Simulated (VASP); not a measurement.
## TiS: equation of state with PBE

TiS:

```xyz
2
Lattice="3.2672 0.0000 0.0000 -1.6336 2.8295 0.0000 0.0000 0.0000 3.2171" Properties=species:S:1:pos:R:3 pbc="T T T"
Ti    1.6336    0.9432    0.0000
S     0.0000    0.0000    1.6085
```

The cell comes from a database or a generator and needn't be the stable form of this composition.

```
Program             : VASP 6.6.1
Task                : equation of state
Functional          : PBE
Potentials or basis : VASP PAW PBE potentials, release 64 (Ti_sv, S)
Cutoff              : 520 eV
k mesh              : 9 × 9 × 8
Occupations         : fermi-dirac, width 0.05 eV
Spin                : no spin polarisation
```

| Item | Value |
| --- | --- |
| Equilibrium volume | 14.90 Å³/atom |
| Bulk modulus at fixed shape and positions | 142 GPa |
| Pressure derivative of the bulk modulus | 4.4 |

Energy against volume, from the lowest point:
| volume (Å³/atom) | energy (meV/atom) |
| --- | --- |
| 13.978 | 28.66 |
| 14.275 | 12.72 |
| 14.572 | 3.39 |
| 14.870 | 0.00 |
| 15.167 | 1.96 |
| 15.465 | 8.70 |
| 15.762 | 19.74 |

All runs of the series together: 2.3 min on 1 thread of Intel(R) Xeon(R) Platinum 8488C (Sapphire Rapids), on a shared host.

Caveat: the cell was scaled at fixed shape and fractional positions, which overstates the stiffness of a crystal with free parameters, most of all of layers and chains.
